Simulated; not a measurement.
# BaPbO3 (Pm-3m): further runs

One crystal, BaPbO3, is run at these levels: r2SCAN; tasks: relaxation of cell and atoms.

Everything below comes from runs of the program. Logs are shortened: lines on timing, memory, paths and dates and some standing lists are left out, and cuts for length are marked.

### 1 The structure

The structure is cubic, space group Pm-3m (No. 221). Conventional cell: a = 4.362 Å, b = 4.362 Å, c = 4.362 Å, α = 90.00°, β = 90.00°, γ = 90.00°. Pb (site symmetry m-3m) is surrounded by 6 O at 2.18 Å. Ba (site symmetry m-3m) is surrounded by 12 O at 3.08 Å. Around O (site symmetry 4/mmm) lie 2 Pb at 2.18 Å.

The cell comes from a database or a generator and needn't be the stable form of this composition.

### 2 Relaxation of cell and atoms, r2SCAN

The input, input.yaml:

```yaml
crystal:
  lattice:
    - [4.362221, 0.0, 0.0]
    - [0.0, 4.362221, 0.0]
    - [0.0, 0.0, 4.362221]
  atoms:
    - { symbol: Pb, position: [0.0, 0.0, 0.0] }
    - { symbol: Ba, position: [0.5, 0.5, 0.5] }
    - { symbol: O, position: [0.5, 0.0, 0.0] }
    - { symbol: O, position: [0.0, 0.0, 0.5] }
    - { symbol: O, position: [0.0, 0.5, 0.0] }
hamiltonian:
  xc: r2scan
  pseudopotentials: { kind: paw }
kpoints:
  mp_grid: { grid: [6, 6, 6] }
scf:
  occupations: { method: fermi_dirac, width: 0.05 }
output:
  forces: true
  stress: true
  eigenvalues: true
relax:
  f_tol: 0.01
  max_steps: 40
  cell: { stress_tol: 0.05 }
```

Potentials or basis: built-in PAW.

The run is started by

```
$ dft run input.yaml --threads 2 --pin off --max-ram 5632MiB --backend cpu --events-out ev --progress --plain --runs-dir out
```

Output:

```text
Warning: RAYON_NUM_THREADS=2 ignored (pool sized by the plan → 2); use --threads N
Engine: dft, x86_64-unknown-linux-gnu
Pseudopotentials: kind: paw
Pseudopotential: Pb, paw, valence charge 14, recommended cutoff 500 eV (meta_gga), Pb.paw
Pseudopotential: Ba, paw, valence charge 10, recommended cutoff 500 eV (meta_gga), Ba.paw
Pseudopotential: O, paw, valence charge 6, recommended cutoff 500 eV (meta_gga), O.paw
Functional definition: r2SCAN
  parameter k0 = 0.174
  parameter k1 = 0.065
  parameter a1 = 4.9479
  exchange = r2scan_x(k0 = k0, k1 = k1, a1 = a1)
  correlation = r2scan_c
Crystal: 5 atoms, lattice volume = 83.009 Å³
Basis set: ecut = 500 eV, 2103 PW (Γ), exchange–correlation on 128×128×128 points (64 copies of the dense FFT grid, shifted against one another)
Bands: 26, of which v1, the nominal top of the filled ones, is band 21 counted from 1 (20 counted from 0)
Symmetry: 48 space group operations
Space group: Pm-3m (ITA 221), of the structure as read, at distance tolerance 4.4e-5 Å
k-points: 20 of 216
Non-local potential: Pb, projectors of the file, l = 0: 2, l = 1: 2, l = 2: 2, l = 3: 2
Non-local potential: Ba, projectors of the file, l = 0: 3, l = 1: 2, l = 2: 2, l = 3: 2
Non-local potential: O, projectors of the file, l = 0: 2, l = 1: 2, l = 2: 1
PAW form: soft (Blöchl's): semilocal exchange-correlation on the pseudo side does not see the compensation charge
PAW frozen core: Pb, regenerated for the run's functional (the file was generated under x = pbe(κ = 0.804, μ = 0.2195149727645171), c = pbe(β = 0.06672455060314922))
PAW frozen core: Ba, regenerated for the run's functional (the file was generated under x = pbe(κ = 0.804, μ = 0.2195149727645171), c = pbe(β = 0.06672455060314922))
PAW frozen core: O, regenerated for the run's functional (the file was generated under x = pbe(κ = 0.804, μ = 0.2195149727645171), c = pbe(β = 0.06672455060314922))
PAW one-centre angular grid: Pb, 590 points (default); XC on 160 Gauss nodes
PAW one-centre angular grid: Ba, 302 points (default); XC on 160 Gauss nodes
PAW one-centre angular grid: O, 302 points (default); XC on 160 Gauss nodes
Initial density: superposition of atomic densities (neutral atoms: chi_scale 0, normalization atom), corrected by the library's trained network
Initial wavefunctions: pseudopotential atomic-orbital guess
Functional: x = r2scan, c = r2scan; τ floored in thin density (d = 2e-4 eV/Å³)
SCF iter   1: F=—  HF=-19592.593231 eV  |F-HF|=—  |Δ(HF+E_count)|=         —  Δρ=9.99e-3  dr2=7.55e-2  dr2_τ=1.35e-1  ethr=1.77e-3  ⟨swp⟩=9.2  Hψ=3194  notcnv=0
preconditioner: auto → Resta (q_TF=auto, 2.435 Å⁻¹)  ε∞=3.6  [insulator: Δε(μ)=0.282 eV  Ē_g=16.398 eV  σ=0.050 eV  W_gap=0.89  n_scr=18 (ndim 8)  ℏωp=26.4 eV  f_vac=0.003  D(μ)=0.28/eV (n_scr^D=0)  ε∞_Penn≈3.6]
SCF iter   2: F=—  HF=-19592.682465 eV  |F-HF|=—  |Δ(HF+E_count)|=   8.92e-2  Δρ=5.38e-3  dr2=1.31e-2  dr2_τ=1.72e-3  ethr=1.80e-4  ⟨swp⟩=3.1  Hψ=1194  notcnv=0  defer=16
SCF iter   3: F=—  HF=-19592.679818 eV  |F-HF|=—  |Δ(HF+E_count)|=   2.65e-3  Δρ=1.48e-3  dr2=2.10e-3  dr2_τ=2.80e-4  ethr=3.11e-5  ⟨swp⟩=2.0  Hψ=839  notcnv=0  defer=16
SCF iter   4: F=—  HF=-19592.679397 eV  |F-HF|=—  |Δ(HF+E_count)|=   4.21e-4  Δρ=4.31e-4  dr2=8.19e-5  dr2_τ=1.43e-5  ethr=4.99e-6  ⟨swp⟩=2.5  Hψ=840  notcnv=0  defer=16
SCF iter   5: F=—  HF=-19592.679438 eV  |F-HF|=—  |Δ(HF+E_count)|=   4.04e-5  Δρ=8.72e-5  dr2=7.76e-6  dr2_τ=4.84e-7  ethr=1.95e-7  ⟨swp⟩=2.9  Hψ=1030  notcnv=0  defer=16
SCF iter   6: F=—  HF=-19592.679439 eV  |F-HF|=—  |Δ(HF+E_count)|=   8.39e-7  Δρ=1.37e-5  dr2=1.17e-7  dr2_τ=9.36e-9  ethr=1.85e-8  ⟨swp⟩=2.5  Hψ=868  notcnv=0  defer=16
SCF iter   7: F=-19592.679439 eV  HF=-19592.679439 eV  |F-HF|=4.40e-10  |Δ(HF+E_count)|=   7.58e-8  Δρ=2.26e-6  dr2=6.00e-9  dr2_τ=8.78e-10  ethr=2.38e-10  ⟨swp⟩=11.8  Hψ=3083  notcnv=0
SCF 1 converged in 7 iterations: F = -19592.679439 eV  dr2 = 6.00e-9
relax step   1: F+E_penalty+E_count = -19592.67943879 eV  Δ(F+E_penalty+E_count) = +0.000e0 eV  max|allowed force component| = 1.629e-29 eV/Å  Δτ_max = 0.0000 Å  P = -5.213 GPa  Ω = 83.009 Å³  (7 SCF iters, dr2 threshold 1.00e-7 eV, accepted)
Crystal: 5 atoms, lattice volume = 77.588 Å³
Basis set: ecut = 500 eV, 1935 PW (Γ), exchange–correlation on 128×128×128 points (64 copies of the dense FFT grid, shifted against one another)
Initial density: handed on by an earlier stage of this run
Initial wavefunctions: those handed on with the density
iter 1 solved again at ethr=4.93e-5 eV; its pass at ethr=3.10e-3 eV (dr2=2.07e-2 eV) is discarded
SCF iter   1: F=—  HF=-19592.599022 eV  |F-HF|=—  |Δ(HF+E_count)|=         —  Δρ=5.90e-3  dr2=1.98e-2  dr2_τ=1.08e-1  ethr=4.93e-5  ⟨swp⟩=1.9  Hψ=3718  notcnv=0
preconditioner: auto → Resta (q_TF=auto, 2.463 Å⁻¹)  ε∞=3.7  [insulator: Δε(μ)=0.421 eV  Ē_g=16.698 eV  σ=0.050 eV  W_gap=0.93  n_scr=18 (ndim 8)  ℏωp=27.3 eV  f_vac=0.000  D(μ)=0.18/eV (n_scr^D=0)  ε∞_Penn≈3.7]
SCF iter   2: F=—  HF=-19592.739638 eV  |F-HF|=—  |Δ(HF+E_count)|=   1.41e-1  Δρ=3.53e-3  dr2=7.51e-3  dr2_τ=2.24e-4  ethr=4.73e-5  ⟨swp⟩=2.7  Hψ=1066  notcnv=0
SCF iter   3: F=—  HF=-19592.739112 eV  |F-HF|=—  |Δ(HF+E_count)|=   5.25e-4  Δρ=5.66e-4  dr2=3.34e-4  dr2_τ=3.92e-5  ethr=1.79e-5  ⟨swp⟩=2.4  Hψ=819  notcnv=0
SCF iter   4: F=—  HF=-19592.739218 eV  |F-HF|=—  |Δ(HF+E_count)|=   1.05e-4  Δρ=3.48e-4  dr2=1.04e-4  dr2_τ=7.22e-6  ethr=7.96e-7  ⟨swp⟩=2.4  Hψ=962  notcnv=0
SCF iter   5: F=—  HF=-19592.739220 eV  |F-HF|=—  |Δ(HF+E_count)|=   2.15e-6  Δρ=2.16e-4  dr2=3.29e-5  dr2_τ=2.90e-6  ethr=2.49e-7  ⟨swp⟩=2.4  Hψ=903  notcnv=0
SCF iter   6: F=—  HF=-19592.739212 eV  |F-HF|=—  |Δ(HF+E_count)|=   7.45e-6  Δρ=4.89e-5  dr2=1.89e-6  dr2_τ=4.15e-8  ethr=7.84e-8  ⟨swp⟩=2.0  Hψ=705  notcnv=0
SCF iter   7: F=-19592.739212 eV  HF=-19592.739212 eV  |F-HF|=2.16e-7  |Δ(HF+E_count)|=   4.85e-7  Δρ=1.96e-5  dr2=2.80e-7  dr2_τ=1.02e-8  ethr=1.19e-9  ⟨swp⟩=8.8  Hψ=2808  notcnv=0
SCF 2 converged in 7 iterations: F = -19592.739212 eV  dr2 = 2.80e-7
relax step   2: F+E_penalty+E_count = -19592.73921155 eV  Δ(F+E_penalty+E_count) = -5.977e-2 eV  max|allowed force component| = 3.852e-30 eV/Å  Δτ_max = 0.0000 Å  P = +2.309 GPa  Ω = 77.588 Å³  energy of the carried Pulay correction = +1.366e-3 eV  (7 SCF iters, dr2 threshold 5.00e-7 eV, accepted)
Crystal: 5 atoms, lattice volume = 79.175 Å³
Basis set: ecut = 500 eV, 2007 PW (Γ), exchange–correlation on 128×128×128 points (64 copies of the dense FFT grid, shifted against one another)
iter 1 solved again at ethr=4.68e-6 eV; its pass at ethr=3.10e-3 eV (dr2=1.97e-3 eV) is discarded
SCF iter   1: F=—  HF=-19592.733712 eV  |F-HF|=—  |Δ(HF+E_count)|=         —  Δρ=1.86e-3  dr2=2.01e-3  dr2_τ=1.03e-2  ethr=4.68e-6  ⟨swp⟩=2.5  Hψ=3557  notcnv=0
preconditioner: auto → Resta (q_TF=auto, 2.455 Å⁻¹)  ε∞=3.7  [insulator: Δε(μ)=0.399 eV  Ē_g=16.550 eV  σ=0.050 eV  W_gap=0.93  n_scr=18 (ndim 8)  ℏωp=27.0 eV  f_vac=0.002  D(μ)=0.19/eV (n_scr^D=0)  ε∞_Penn≈3.7]
SCF iter   2: F=—  HF=-19592.748840 eV  |F-HF|=—  |Δ(HF+E_count)|=   1.51e-2  Δρ=1.10e-3  dr2=7.44e-4  dr2_τ=2.08e-5  ethr=4.68e-6  ⟨swp⟩=2.0  Hψ=1040  notcnv=0
SCF iter   3: F=—  HF=-19592.748767 eV  |F-HF|=—  |Δ(HF+E_count)|=   7.30e-5  Δρ=2.42e-4  dr2=4.65e-5  dr2_τ=5.11e-6  ethr=1.77e-6  ⟨swp⟩=2.1  Hψ=730  notcnv=0
SCF iter   4: F=—  HF=-19592.748776 eV  |F-HF|=—  |Δ(HF+E_count)|=   8.96e-6  Δρ=1.50e-4  dr2=2.00e-5  dr2_τ=1.44e-6  ethr=1.11e-7  ⟨swp⟩=2.8  Hψ=941  notcnv=0
SCF iter   5: F=—  HF=-19592.748773 eV  |F-HF|=—  |Δ(HF+E_count)|=   3.12e-6  Δρ=3.36e-5  dr2=1.04e-6  dr2_τ=1.95e-7  ethr=4.76e-8  ⟨swp⟩=2.1  Hψ=790  notcnv=0
SCF iter   6: F=-19592.748773 eV  HF=-19592.748773 eV  |F-HF|=8.89e-8  |Δ(HF+E_count)|=   1.60e-7  Δρ=1.52e-5  dr2=1.99e-7  dr2_τ=6.93e-9  ethr=1.19e-9  ⟨swp⟩=8.4  Hψ=2785  notcnv=0
SCF 3 converged in 6 iterations: F = -19592.748773 eV  dr2 = 1.99e-7
relax step   3: F+E_penalty+E_count = -19592.74877280 eV  Δ(F+E_penalty+E_count) = -9.561e-3 eV  max|allowed force component| = 8.993e-30 eV/Å  Δτ_max = 0.0000 Å  P = -0.243 GPa  Ω = 79.175 Å³  energy of the carried Pulay correction = +9.568e-4 eV  (6 SCF iters, dr2 threshold 5.00e-7 eV, accepted)
Crystal: 5 atoms, lattice volume = 79.017 Å³
iter 1 solved again at ethr=4.26e-8 eV; its pass at ethr=3.10e-3 eV (dr2=1.79e-5 eV) is discarded
SCF iter   1: F=—  HF=-19592.748791 eV  |F-HF|=—  |Δ(HF+E_count)|=         —  Δρ=1.81e-4  dr2=1.91e-5  dr2_τ=9.90e-5  ethr=4.26e-8  ⟨swp⟩=3.0  Hψ=3332  notcnv=0
preconditioner: auto → Resta (q_TF=auto, 2.456 Å⁻¹)  ε∞=3.7  [insulator: Δε(μ)=0.397 eV  Ē_g=16.575 eV  σ=0.050 eV  W_gap=0.93  n_scr=18 (ndim 8)  ℏωp=27.1 eV  f_vac=0.002  D(μ)=0.19/eV (n_scr^D=0)  ε∞_Penn≈3.7]
SCF iter   2: F=—  HF=-19592.748934 eV  |F-HF|=—  |Δ(HF+E_count)|=   1.43e-4  Δρ=1.06e-4  dr2=6.54e-6  dr2_τ=2.20e-7  ethr=4.26e-8  ⟨swp⟩=2.0  Hψ=941  notcnv=0
SCF iter   3: F=—  HF=-19592.748934 eV  |F-HF|=—  |Δ(HF+E_count)|=   6.48e-7  Δρ=1.96e-5  dr2=3.50e-7  dr2_τ=4.12e-8  ethr=1.56e-8  ⟨swp⟩=2.4  Hψ=802  notcnv=0
SCF iter   4: F=-19592.748934 eV  HF=-19592.748934 eV  |F-HF|=6.56e-8  |Δ(HF+E_count)|=   9.82e-8  Δρ=1.17e-5  dr2=1.32e-7  dr2_τ=7.12e-9  ethr=3.51e-10  ⟨swp⟩=7.8  Hψ=2665  notcnv=0
SCF 4 converged in 4 iterations: F = -19592.748934 eV  dr2 = 1.32e-7
relax step   4: F+E_penalty+E_count = -19592.74893382 eV  Δ(F+E_penalty+E_count) = -1.610e-4 eV  max|allowed force component| = 2.958e-30 eV/Å  Δτ_max = 0.0000 Å  P = -0.002 GPa  Ω = 79.017 Å³  energy of the carried Pulay correction = +9.972e-4 eV  (4 SCF iters, dr2 threshold 1.47e-7 eV, accepted)
Initial wavefunctions: pseudopotential atomic-orbital guess (no wavefunctions were taken with the density)
iter 1 solved again at ethr=8.14e-7 eV; its pass at ethr=3.10e-3 eV (dr2=3.42e-4 eV) is discarded
SCF iter   1: F=—  HF=-19592.747769 eV  |F-HF|=—  |Δ(HF+E_count)|=         —  Δρ=1.18e-4  dr2=1.08e-6  dr2_τ=4.09e-6  ethr=8.14e-7  ⟨swp⟩=3.1  Hψ=4609  notcnv=0
preconditioner: auto → Resta (q_TF=auto, 2.456 Å⁻¹)  ε∞=3.7  [insulator: Δε(μ)=0.398 eV  Ē_g=16.574 eV  σ=0.050 eV  W_gap=0.93  n_scr=18 (ndim 8)  ℏωp=27.1 eV  f_vac=0.002  D(μ)=0.19/eV (n_scr^D=0)  ε∞_Penn≈3.7]
SCF iter   2: F=—  HF=-19592.747773 eV  |F-HF|=—  |Δ(HF+E_count)|=   3.78e-6  Δρ=6.06e-5  dr2=2.95e-7  dr2_τ=3.39e-7  ethr=2.58e-9  ⟨swp⟩=3.0  Hψ=1038  notcnv=0
SCF iter   3: F=—  HF=-19592.747773 eV  |F-HF|=—  |Δ(HF+E_count)|=   6.36e-7  Δρ=1.03e-5  dr2=3.30e-8  dr2_τ=1.12e-8  ethr=7.03e-10  ⟨swp⟩=2.0  Hψ=922  notcnv=0
SCF iter   4: F=—  HF=-19592.747773 eV  |F-HF|=—  |Δ(HF+E_count)|=   3.13e-9  Δρ=1.09e-6  dr2=1.31e-9  dr2_τ=1.29e-10  ethr=7.86e-11  ⟨swp⟩=2.3  Hψ=906  notcnv=0
SCF iter   5: F=—  HF=-19592.747773 eV  |F-HF|=—  |Δ(HF+E_count)|=  1.13e-10  Δρ=5.62e-7  dr2=2.68e-10  dr2_τ=2.54e-11  ethr=3.13e-12  ⟨swp⟩=3.4  Hψ=1068  notcnv=0
SCF iter   6: F=-19592.747773 eV  HF=-19592.747773 eV  |F-HF|=3.64e-12  |Δ(HF+E_count)|=  7.28e-12  Δρ=1.05e-7  dr2=3.64e-12  dr2_τ=5.60e-13  ethr=1.00e-12  ⟨swp⟩=5.9  Hψ=2908  notcnv=0
SCF 5 converged in 6 iterations: F = -19592.747773 eV  dr2 = 3.64e-12
relax step   5: F+E_penalty+E_count = -19592.74777337 eV  Δ(F+E_penalty+E_count) = +1.160e-3 eV  max|allowed force component| = 2.879e-30 eV/Å  Δτ_max = 0.0000 Å  P = +0.010 GPa  Ω = 79.017 Å³  stress off target by 9.75e-3 GPa  SCF on the basis re-selected at this cell (its energy is not comparable with the rows above)  (6 SCF iters)
basis re-selected at this cell: Δ(F+E_penalty+E_count) = +1.160e-3 eV, ΔP = +0.012 GPa vs the last step (what re-selecting the basis moved, of the pressure what is left beyond the Pulay correction that the steps carried, after the strain that the cell walked since its last selection, with what the two solves' SCF thresholds leave and, on support functions, any second-order correction that the steps lacked; it is no measure of the basis error at this ecutwfc). This SCF's stress stands 9.75e-3 GPa from its target on what of the cell is left free (relax.cell.stress_tol is 5.00e-2 GPa) and its largest allowed force component is 2.88e-30 eV/Å (relax.f_tol is 1.00e-2 eV/Å): within both
SCF converged after 6 iterations
Free energy (F): -19592.747773 eV
Harris-Foulkes:  -19592.747773 eV  (|F-HF|=3.64e-12)
Internal energy: -19592.745822 eV  (E = F + TS)
E sigma→0 (E₀):  -19592.746797 eV
Entropy (-TS):   -0.001952 eV (-0.390 meV/atom)
Fermi energy:    9.016337 eV
--- Per-component energies (eV) ---
  E_band       = -44.239844
  E_kinetic    = 989.208710
  E_local      = -2355.938465  (includes V_loc(G=0)·N_el)
  E_nonlocal   = 555.579344
  E_hartree    = 923.032343
  E_xc         = -581.862187
  E_vxc        = -604.768128  (∫ρ·V_xc dr)
  E_paw        = -16179.632849  (= ΣΔE_a)
  E_vpaw       = -511.959688  (= ΣTr[D̂ρ^β])
  E_aug_tail   = 0.003077  (compensation charges beyond the density's cutoff)
  E_vtau       = 37.570585  (kinetic-family band-sum trace: ∫τ·v_τ [+ j·A + Jᵃ·Aᵃ] dr)
  E_ewald      = -2944.075891
  E_core_change = 0.940096  (= ΣΔE_core)
  E_smearing   = -0.001952  (= −TS)
  E_closure    = 0.000000  (closes the sum)
  Σ components = -19592.747773   (vs F -19592.747773, Δ=0.00e0)
--- Forces (eV/Å), atoms counted from 1 ---
  atom   1  Pb    -0.00000000    -0.00000000    -0.00000000
  atom   2  Ba    -0.00000000     0.00000000    -0.00000000
  atom   3  O      0.00000000     0.00000000    -0.00000000
  atom   4  O      0.00000000     0.00000000     0.00000000
  atom   5  O      0.00000000     0.00000000     0.00000000
  max |Σ_I F_I| component: 1.25e-30 eV/Å
--- Stress (GPa, compression-positive) ---
        0.009747       0.000000       0.000000
        0.000000       0.009747      -0.000000
        0.000000      -0.000000       0.009747
  P = ⅓ Tr σ = 0.0097 GPa (0.097 kbar)
--- Band table (eV; the first three rows and the last of 20) ---
  k-point 0: bands = ["-17.2268", "-9.7153", "-9.7153", "-9.5507", "-6.7252", "-6.7252", "-6.7252", "-4.5190", "-4.5190", "-1.9785", "-1.9785", "-1.9785", "4.6606", "4.6606", "4.6606", "7.4658", "7.7782", "7.7782", "7.7782", "8.1661", "8.1661", "8.1661", "14.0462", "14.0462", "16.1264", "16.4205"]
  k-point 1: bands = ["-17.2158", "-9.7129", "-9.6727", "-9.4196", "-6.7370", "-6.7370", "-6.7249", "-4.9699", "-4.5174", "-1.9459", "-1.9459", "-1.9199", "4.3125", "4.6590", "4.6590", "7.2307", "7.6339", "7.7351", "7.7351", "8.1104", "8.1104", "9.2813", "14.4109", "14.4452", "16.4685", "16.6106"]
  k-point 2: bands = ["-17.1935", "-9.7207", "-9.7082", "-8.8849", "-6.7602", "-6.7602", "-6.7242", "-5.9549", "-4.5143", "-1.8794", "-1.8794", "-1.8390", "3.9237", "4.6429", "4.6429", "6.8826", "7.3740", "7.6848", "7.6848", "7.9905", "7.9905", "11.3499", "15.1794", "15.3321", "16.5729", "17.2148"]
  k-point 19: bands = ["-17.1225", "-8.4517", "-8.4517", "-8.4517", "-7.1930", "-7.1930", "-6.8245", "-6.8245", "-6.8245", "-2.2210", "-2.2210", "-2.2210", "-0.4595", "7.3771", "7.3771", "7.3771", "8.6898", "8.6898", "8.6898", "8.8837", "8.8837", "14.2717", "14.2717", "14.2717", "16.2155", "18.2559"]
--- Relaxed structure (4 steps of the walk, 4 accepted, 1 SCFs on fresh bases) ---
  F+E_penalty+E_count = -19592.74777337 eV   max|allowed force component| = 2.879e-30 eV/Å   (the final SCF, on the basis selected at the relaxed cell)
  cell:  # Å, volume = 79.0172 Å³
    - [4.291151348584738, -7.785220719205955e-34, -2.6481536735324493e-34]
    - [-5.21731412668964e-34, 4.291151348584738, 0.0]
    - [-5.216060266048763e-34, 0.0, 4.291151348584738]
  atoms:
    - { symbol: Pb, position: [6.254613772530382e-36, -3.5872049577851935e-36, 3.679184572031866e-37] }
    - { symbol: Ba, position: [0.5, 0.5, 0.5] }
    - { symbol: O, position: [0.5, -1.0945574101957679e-35, 1.7476126717318684e-36] }
    - { symbol: O, position: [1.1313492559126474e-35, -3.5872049577839386e-36, 0.5] }
    - { symbol: O, position: [1.499267713120812e-35, 0.5, 3.679184572031866e-37] }
```

Run time: 5.9 s. Hardware: 2 threads of AMD EPYC 9R45 (Zen 5), shared host; peak memory 0.62 GiB.

What came out:

* Free energy: -19592.7478 eV
* Relaxed volume: 15.80 Å³/atom
* Relaxed cell: a = 4.291 Å, b = 4.291 Å, c = 4.291 Å, α = 90.00°, β = 90.00°, γ = 90.00°
* Space group after relaxing (to 0.05 Å): Pm-3m (No. 221)
* Energy gained by relaxing: 13.7 meV/atom
* Ionic steps: 5
* Pressure after relaxing: 0.0 GPa
* Band gap on the k mesh: none (metal or under the smearing width)

Step by step:
| step | energy change (eV) | largest force (eV/Å) | volume (Å³) |
| --- | --- | --- | --- |
| 1 | 0.0000 | 0.0000 | 83.01 |
| 2 | -0.0598 | 0.0000 | 77.59 |
| 3 | -0.0693 | 0.0000 | 79.18 |
| 4 | -0.0695 | 0.0000 | 79.02 |
| 5 | -0.0683 | 0.0000 | 79.02 |

Final structure:
```xyz
5
Lattice="4.2912 0.0000 0.0000 0.0000 4.2912 0.0000 0.0000 0.0000 4.2912" Properties=species:S:1:pos:R:3 pbc="T T T"
Pb    0.0000    0.0000    0.0000
Ba    2.1456    2.1456    2.1456
O     2.1456    0.0000    0.0000
O     0.0000    0.0000    2.1456
O     0.0000    2.1456    0.0000
```

Caveat: the plane-wave basis is chosen anew once the cell has moved, so the energies of steps on either side of that aren't comparable; the PAW data sets come from PBE, with cores solved anew for the run's functional, which leaves a small shift of forces and pressure. The run has no spin-orbit coupling, so splittings on Ba, Pb are missing.

(Part 1 of 2 ends here.)
